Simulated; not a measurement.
# Ga: LDA, GGA and meta-GGA on one cell, part 2 of 2

How much do pressure and electronic structure of Ga hang on the functional? The cell is held and solved under LDA, PBEsol, r²SCAN. Some runs scale the volume too.

Several functionals; a database cell (COD). Earlier steps stand in the parts before.

### 7 PBEsol, PAW

input.yaml reads:

```yaml
crystal:
  lattice:
    - [1.45, -4.065, 0.0]
    - [1.45, 4.065, 0.0]
    - [0.0, 0.0, 3.17]
  atoms:
    - { symbol: Ga, position: [0.867, 0.133, 0.25] }
    - { symbol: Ga, position: [0.133, 0.867, 0.75] }
kpoints:
  mp_grid: { grid: [15, 15, 13] }
  band_path:
    path:
      - [0.0, 0.0, 0.0]
      - [-0.5, 0.5, 0.0]
      - [-0.2818093587, 0.7181906413, 0.0]
      - [0.2818093587, 0.2818093587, 0.0]
      - [0.0, 0.0, 0.0]
      - [0.0, 0.0, 0.5]
      - [0.2818093587, 0.2818093587, 0.5]
      - [-0.2818093587, 0.7181906413, 0.5]
      - [-0.5, 0.5, 0.5]
    npoints: 5
scf:
  occupations: { method: fermi_dirac, width: 0.05 }
hamiltonian:
  xc: pbesol
  pseudopotentials: { kind: paw }
output:
  forces: true
  stress: true
  eigenvalues: true
  efg: { contact_densities: true }
```

Started as:

```sh
$ dft run input.yaml --threads 1 --pin off --max-ram 2048MiB --backend cpu --events-out ev --progress --plain --runs-dir out
```

What it wrote (excerpt; [...] marks lines left out):

```text
[...]
Pseudopotentials: kind: paw
Pseudopotential: Ga, paw, valence charge 13, recommended cutoff 420 eV (normal)
Functional definition: PBEsol
[...]
Crystal: 2 atoms, lattice volume = 37.370 Å³
Basis set: ecut = 420 eV, 723 PW (Γ), exchange–correlation on 60×60×48 points (8 copies of the dense FFT grid, shifted against one another)
Bands: 17, of which v1, the nominal top of the filled ones, is band 13 counted from 1 (12 counted from 0)
Symmetry: 8 space group operations
Space group: Cmcm (ITA 63), of the structure as read, at distance tolerance 3.3e-5 Å
k-points: 448 of 2925
[...]
SCF iter   1: F=—  HF=-7486.356873 eV  |F-HF|=—  |Δ(HF+E_count)|=         —  Δρ=1.95e-3  dr2=1.15e-3  ethr=1.77e-3  ⟨swp⟩=5.6  Hψ=35743  notcnv=0
[...]
  atom   1  Ga     0.00000000     0.19724707     0.00000000
  atom   2  Ga     0.00000000    -0.19724707     0.00000000
[...]
--- Stress (GPa, compression-positive) ---
       -3.402461       0.000000       0.000000
        0.000000      -1.643445       0.000000
        0.000000       0.000000      -0.979664
  P = ⅓ Tr σ = -2.0085 GPa (-20.085 kbar)
--- PAW observables at the nuclei: V_zz in 10²¹ V/m², potentials from the cell's mean, atoms counted from 1 ---
  atom   1  Ga V_zz =    -2.505018   η = 0.4421   by run symmetry: allowed
            electrostatic potential = -4132.993911 V   contact ρ = 187070.538227 e/Å³
  atom   2  Ga V_zz =    -2.505018   η = 0.4421   by run symmetry: allowed
            electrostatic potential = -4132.993911 V   contact ρ = 187070.538227 e/Å³
--- Band table (eV; the first three rows and the last of 448) ---
  k-point 0: bands = ["-5.4441", "-5.4196", "-5.3478", "-5.3341", "-5.1428", "-5.1261", "-5.0961", "-5.0819", "-5.0813", "-4.9224", "-1.5439", "7.4266", "8.1184", "12.5836", "16.2596", "17.5135", "18.4459"]
[...]
```

Wall time 16 s (1 thread of Arm Neoverse V2, shared host); peak memory 0.5 GiB.

Read from it: pressure -2.01 GPa; no gap; largest force 0.197 eV/Å; Vzz Ga1 -2.51 (η = 0.44) (10²¹ V/m²).

### 8 PBEsol, LAPW, volume × 0.96

input.yaml reads:

```yaml
crystal:
  lattice:
    - [1.4304030031, -4.0100608329, 0.0]
    - [1.4304030031, 4.0100608329, 0.0]
    - [0.0, 0.0, 3.1271569102]
  atoms:
    - { symbol: Ga, position: [0.867, 0.133, 0.25] }
    - { symbol: Ga, position: [0.133, 0.867, 0.75] }
kpoints:
  mp_grid: { grid: [15, 15, 13] }
scf:
  occupations: { method: fermi_dirac, width: 0.05 }
hamiltonian:
  xc: pbesol
  pseudopotentials: { kind: all_electron, lapw: { basis_error: 0.00025 } }
output:
  forces: true
  stress: true
  eigenvalues: true
```

Started as:

```sh
$ dft run input.yaml --threads 1 --pin off --max-ram 2048MiB --backend cpu --events-out ev --progress --plain --runs-dir out
```

What it wrote (excerpt; [...] marks lines left out):

```text
LAPW: plane waves up to 9.021 Å⁻¹, error target 2.5e-4 eV per atom; small_component_spin mean_spin; Ga in spheres of 1.322 Å, 21 of its electrons in bands, Dirac shells []
[...]
[... 3 set-up lines as earlier in the session ...]
[...]
Crystal: 2 atoms, lattice volume = 35.875 Å³
Basis set: ecut = 310.050257928791 eV, 447 PW (Γ), FFT grids on a1+a2, a2, a3, exchange–correlation at level 2
Bands: 26, of which v1, the nominal top of the filled ones, is band 21 counted from 1 (20 counted from 0)
[... 2 set-up lines as earlier in the session ...]
k-points: 448 of 2925
[...]
SCF iter   1: F=—  HF=-105720.140202 eV  |F-HF|=—  |Δ(HF+E_count)|=         —  Δρ=1.36e-2  dr2=4.16e-2  ethr=9.86e-5  ⟨swp⟩=3.0  Hψ=77951  notcnv=0
[...]
the basis was enlarged: its passes take 67.6 KiB over the memory plan, 1 of 1 planned eigensolver slots
[...]
SCF iter   8: F=-105720.052327 eV  HF=-105720.052327 eV  |F-HF|=1.67e-8  |Δ(HF+E_count)|=   3.48e-8  Δρ=6.55e-6  dr2=2.43e-8  ethr=5.09e-10  ⟨swp⟩=2.0  Hψ=32766  notcnv=0
[...]
SCF converged after 8 iterations
Free energy (F): -105720.052327 eV
[...]
E sigma→0 (E₀):  -105720.049214 eV
Entropy (-TS):   -0.006227 eV (-3.113 meV/atom)
Fermi energy:    12.432445 eV
[...]
--- Forces (eV/Å), atoms counted from 1 ---
  atom   1  Ga    -0.00000000     0.21849646     0.00000000
  atom   2  Ga     0.00000000    -0.21849646     0.00000000
[...]
--- Stress (GPa, compression-positive) ---
       -1.413532       0.000000       0.000000
        0.000000       0.718250      -0.000000
        0.000000      -0.000000       1.484342
  P = ⅓ Tr σ = 0.2630 GPa (2.630 kbar)
--- Band table (eV; the first three rows and the last of 448) ---
[... band rows left out ...]
[...]
```

Run time: 95 s. Hardware: 1 thread of Arm Neoverse V2, shared host; peak memory 1.2 GiB.

In short: pressure 0.26 GPa; no gap; largest force 0.218 eV/Å.

### 9 PBEsol, PAW, volume × 0.96

Changes to input.yaml since step 8:

```diff
@@ -14,3 +14,3 @@
   xc: pbesol
-  pseudopotentials: { kind: all_electron, lapw: { basis_error: 0.00025 } }
+  pseudopotentials: { kind: paw }
 output:
@@ -19 +19,6 @@
   eigenvalues: true
+  efg: { contact_densities: true }
+  write_density: true
+  write_potential: true
+  elf: true
+  volumetric_format: npy
```

Started as:

```sh
$ dft run input.yaml --threads 1 --pin off --max-ram 2048MiB --backend cpu --events-out ev --progress --plain --runs-dir out
```

What it wrote (excerpt; [...] marks lines left out):

```text
[...]
[... 3 set-up lines as earlier in the session ...]
[...]
Crystal: 2 atoms, lattice volume = 35.875 Å³
Basis set: ecut = 420 eV, 695 PW (Γ), exchange–correlation on 60×60×48 points (8 copies of the dense FFT grid, shifted against one another)
Bands: 17, of which v1, the nominal top of the filled ones, is band 13 counted from 1 (12 counted from 0)
[... 2 set-up lines as earlier in the session ...]
k-points: 448 of 2925
[...]
SCF iter   1: F=—  HF=-7486.365630 eV  |F-HF|=—  |Δ(HF+E_count)|=         —  Δρ=2.21e-3  dr2=1.08e-3  ethr=1.77e-3  ⟨swp⟩=5.5  Hψ=34693  notcnv=0
[...]
  atom   1  Ga     0.00000000     0.21931745     0.00000000
  atom   2  Ga    -0.00000000    -0.21931745     0.00000000
[...]
--- Stress (GPa, compression-positive) ---
       -1.446610       0.000000       0.000000
        0.000000       0.684404      -0.000000
        0.000000      -0.000000       1.446796
  P = ⅓ Tr σ = 0.2282 GPa (2.282 kbar)
--- PAW observables at the nuclei: V_zz in 10²¹ V/m², potentials from the cell's mean, atoms counted from 1 ---
  atom   1  Ga V_zz =    -2.594007   η = 0.5007   by run symmetry: allowed
            electrostatic potential = -4133.623380 V   contact ρ = 187069.227374 e/Å³
  atom   2  Ga V_zz =    -2.594007   η = 0.5007   by run symmetry: allowed
            electrostatic potential = -4133.623380 V   contact ρ = 187069.227374 e/Å³
--- Band table (eV; the first three rows and the last of 448) ---
  k-point 0: bands = ["-4.9494", "-4.9176", "-4.8386", "-4.8283", "-4.6129", "-4.5928", "-4.5617", "-4.5460", "-4.5436", "-4.3711", "-1.2992", "7.8661", "8.7880", "13.2079", "16.9519", "18.3185", "19.2754"]
[...]
```

Run time: 16 s. Hardware: 1 thread of Arm Neoverse V2, shared host; peak memory 0.49 GiB.

Read from it: pressure 0.23 GPa; no gap; largest force 0.219 eV/Å; Vzz Ga1 -2.59 (η = 0.50) (10²¹ V/m²).

### 10 r²SCAN, LAPW

input.yaml reads:

```yaml
crystal:
  lattice:
    - [1.45, -4.065, 0.0]
    - [1.45, 4.065, 0.0]
    - [0.0, 0.0, 3.17]
  atoms:
    - { symbol: Ga, position: [0.867, 0.133, 0.25] }
    - { symbol: Ga, position: [0.133, 0.867, 0.75] }
kpoints:
  mp_grid: { grid: [15, 15, 13] }
  band_path:
    path:
      - [0.0, 0.0, 0.0]
      - [-0.5, 0.5, 0.0]
      - [-0.2818093587, 0.7181906413, 0.0]
      - [0.2818093587, 0.2818093587, 0.0]
      - [0.0, 0.0, 0.0]
      - [0.0, 0.0, 0.5]
      - [0.2818093587, 0.2818093587, 0.5]
      - [-0.2818093587, 0.7181906413, 0.5]
      - [-0.5, 0.5, 0.5]
    npoints: 5
scf:
  occupations: { method: fermi_dirac, width: 0.05 }
hamiltonian:
  xc: r2scan
  pseudopotentials: { kind: all_electron, lapw: { basis_error: 0.00025 } }
output:
  forces: true
  stress: true
  eigenvalues: true
```

Started as:

```sh
$ dft run input.yaml --threads 1 --pin off --max-ram 2048MiB --backend cpu --events-out ev --progress --plain --runs-dir out
```

What it wrote (excerpt; [...] marks lines left out):

```text
LAPW: plane waves up to 8.871 Å⁻¹, error target 2.5e-4 eV per atom; small_component_spin mean_spin; Ga in spheres of 1.341 Å, 21 of its electrons in bands, Dirac shells []
[...]
[... 2 set-up lines as earlier in the session ...]
Functional definition: r2SCAN
[...]
Crystal: 2 atoms, lattice volume = 37.370 Å³
Basis set: ecut = 299.823870769054 eV, 443 PW (Γ), FFT grids on a1+a2, a2, a3, exchange–correlation at level 3
Bands: 26, of which v1, the nominal top of the filled ones, is band 21 counted from 1 (20 counted from 0)
[... 2 set-up lines as earlier in the session ...]
k-points: 448 of 2925
[...]
SCF iter   1: F=—  HF=-105817.446478 eV  |F-HF|=—  |Δ(HF+E_count)|=         —  Δρ=1.23e-2  dr2=3.81e-2  dr2_τ=3.59e-3  ethr=9.02e-5  ⟨swp⟩=3.0  Hψ=77659  notcnv=0
[...]
the basis was enlarged: its passes take 2.5 MiB over the memory plan, 1 of 1 planned eigensolver slots
[...]
SCF iter   9: F=-105817.525260 eV  HF=-105817.525260 eV  |F-HF|=5.89e-9  |Δ(HF+E_count)|=   1.01e-7  Δρ=4.28e-6  dr2=4.40e-9  dr2_τ=5.50e-10  ethr=2.81e-10  ⟨swp⟩=3.0  Hψ=34166  notcnv=0
[...]
NSCF: frozen V_eff on 41 k-points
SCF converged after 9 iterations
Free energy (F): -105817.525260 eV
[...]
E sigma→0 (E₀):  -105817.522299 eV
Entropy (-TS):   -0.005921 eV (-2.961 meV/atom)
Fermi energy:    11.858933 eV
[...]
--- Forces (eV/Å), atoms counted from 1 ---
  atom   1  Ga     0.00000000     0.24555102     0.00000000
  atom   2  Ga     0.00000000    -0.24555102     0.00000000
[...]
--- Stress (GPa, compression-positive) ---
       -2.955659       0.000000       0.000000
        0.000000      -1.969383       0.000000
        0.000000       0.000000       0.092299
  P = ⅓ Tr σ = -1.6109 GPa (-16.109 kbar)
--- Band table (eV; the first three rows and the last of 448) ---
[... band rows left out ...]
[...]
```

It took 1.9 min on 1 thread of Arm Neoverse V2, shared host; peak memory 1.3 GiB.

In short: pressure -1.61 GPa; no gap; largest force 0.246 eV/Å.

### 11 r²SCAN, PAW

Changes to input.yaml since step 10:

```diff
@@ -26,3 +26,3 @@
   xc: r2scan
-  pseudopotentials: { kind: all_electron, lapw: { basis_error: 0.00025 } }
+  pseudopotentials: { kind: paw }
 output:
@@ -31 +31,2 @@
   eigenvalues: true
+  efg: { contact_densities: true }
```

Started as:

```sh
$ dft run input.yaml --threads 1 --pin off --max-ram 2048MiB --backend cpu --events-out ev --progress --plain --runs-dir out
```

What it wrote (excerpt; [...] marks lines left out):

```text
[...]
[... 1 set-up line as earlier in the session ...]
Pseudopotential: Ga, paw, valence charge 13, recommended cutoff 500 eV (meta_gga)
[... 1 set-up line as earlier in the session ...]
[...]
Crystal: 2 atoms, lattice volume = 37.370 Å³
Basis set: ecut = 500 eV, 933 PW (Γ), exchange–correlation on 128×128×96 points (64 copies of the dense FFT grid, shifted against one another)
Bands: 17, of which v1, the nominal top of the filled ones, is band 13 counted from 1 (12 counted from 0)
[... 2 set-up lines as earlier in the session ...]
k-points: 448 of 2925
[...]
SCF iter   1: F=—  HF=-7580.326632 eV  |F-HF|=—  |Δ(HF+E_count)|=         —  Δρ=1.13e-2  dr2=1.88e-2  dr2_τ=1.24e-3  ethr=1.77e-3  ⟨swp⟩=5.1  Hψ=34297  notcnv=0
[...]
  atom   1  Ga     0.00000000     0.24682853     0.00000000
  atom   2  Ga     0.00000000    -0.24682853     0.00000000
[...]
--- Stress (GPa, compression-positive) ---
       -2.959214       0.000000       0.000000
        0.000000      -1.957189       0.000000
        0.000000       0.000000       0.087277
  P = ⅓ Tr σ = -1.6097 GPa (-16.097 kbar)
--- PAW observables at the nuclei: V_zz in 10²¹ V/m², potentials from the cell's mean, atoms counted from 1 ---
  atom   1  Ga V_zz =    -2.853289   η = 0.5401   by run symmetry: allowed
            electrostatic potential = -4133.633393 V   contact ρ = 187268.780369 e/Å³
  atom   2  Ga V_zz =    -2.853289   η = 0.5401   by run symmetry: allowed
            electrostatic potential = -4133.633393 V   contact ρ = 187268.780369 e/Å³
--- Band table (eV; the first three rows and the last of 448) ---
  k-point 0: bands = ["-5.9776", "-5.9489", "-5.8768", "-5.8622", "-5.6588", "-5.6470", "-5.6119", "-5.6012", "-5.5976", "-5.4334", "-2.0493", "7.2705", "8.2780", "12.7882", "16.7504", "18.0389", "18.9760"]
[...]
```

Wall time 32 s (1 thread of Arm Neoverse V2, shared host); peak memory 0.64 GiB.

Read from it: pressure -1.61 GPa; no gap; largest force 0.247 eV/Å; Vzz Ga1 -2.85 (η = 0.54) (10²¹ V/m²).

### 12 Functionals side by side

| run | pressure (GPa) | largest force (eV/Å) | Vzz Ga1 (10²¹ V/m²) | SCF cycles, all passes |
| --- | --- | --- | --- | --- |
| LDA, LAPW | -3.87 | 0.180 | – | 8 |
| LDA, PAW | -3.91 | 0.180 | -2.55 | 8 |
| LDA, LAPW, volume × 0.96 | -1.88 | 0.204 | – | 8 |
| LDA, PAW, volume × 0.96 | -1.93 | 0.205 | -2.62 | 8 |
| PBEsol, LAPW | -1.98 | 0.197 | – | 8 |
| PBEsol, PAW | -2.01 | 0.197 | -2.51 | 7 |
| PBEsol, LAPW, volume × 0.96 | 0.26 | 0.218 | – | 8 |
| PBEsol, PAW, volume × 0.96 | 0.23 | 0.219 | -2.59 | 7 |
| r²SCAN, LAPW | -1.61 | 0.246 | – | 9 |
| r²SCAN, PAW | -1.61 | 0.247 | -2.85 | 7 |

### 13 What came out

What follows sums up all 2 parts.

| quantity | value |
| --- | --- |
| pressure, LDA (LAPW) | -3.87 GPa |
| pressure, PBEsol (LAPW) | -1.98 GPa |
| pressure, r²SCAN (LAPW) | -1.61 GPa |
| pressure, LDA, LAPW, volume × 0.96 | -1.88 GPa |
| pressure, PBEsol, LAPW, volume × 0.96 | 0.26 GPa |

In words: LAPW pressures run LDA (-3.9 GPa) < PBEsol (-2.0 GPa) < r²SCAN (-1.6 GPa); a lower pressure means a smaller equilibrium volume. A straight line through the two PBEsol volumes puts zero pressure near 18.03 Å³/atom. Over the pairs set side by side here (LDA, LDA, PBEsol, PBEsol, r²SCAN), PAW stays within 0.05 GPa of LAPW.
